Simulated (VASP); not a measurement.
Mg3Sb2, 5 atoms in the cell. It takes space group P-3m1 (No. 164, trigonal). Conventional cell: a = 4.582 Å, b = 4.582 Å, c = 7.244 Å, α = 90.00°, β = 90.00°, γ = 120.00°. Around Sb (site symmetry 3m) lie 7 Mg at 2.82 to 3.15 Å. Around Mg (site symmetry -3m) lie 6 Sb at 3.15 Å. Mg (site symmetry 3m) has 4 Sb at 2.82 to 2.86 Å as nearest neighbours. 

- Program: VASP 6.6.1
- Task: relaxation of cell and atoms
- Functional: PBE
- Dispersion: D3
- Potentials or basis: VASP PAW PBE potentials, release 64 (Sb, Mg)
- Cutoff: 600 eV
- k mesh: 7 × 7 × 4
- Occupations: fermi-dirac, width 0.05 eV
- Spin: no spin polarisation
- Further INCAR settings: ALGO = Normal; EDIFF = 1e-06; IBRION = 2; EDIFFG = -0.01; NSW = 60; ISIF = 3

Potentials or basis: VASP PAW PBE potentials, release 64 (Sb, Mg).

Run with:

```console
$ cat potpaw_PBE.64/Sb/POTCAR potpaw_PBE.64/Mg/POTCAR > POTCAR
$ mpirun -np 1 vasp_std > vasp.out
```

Hardware: 1 thread of AMD EPYC 9R45 (Zen 5), with other jobs on the host.

Problem. How long does it take, and how much memory?

Solution. Run time: 2.6 min on 1 thread of AMD EPYC 9R45 (Zen 5), with other jobs on the host, peak memory 0.32 GiB. Counts: scf iterations 51, k points 28, ion steps 9.
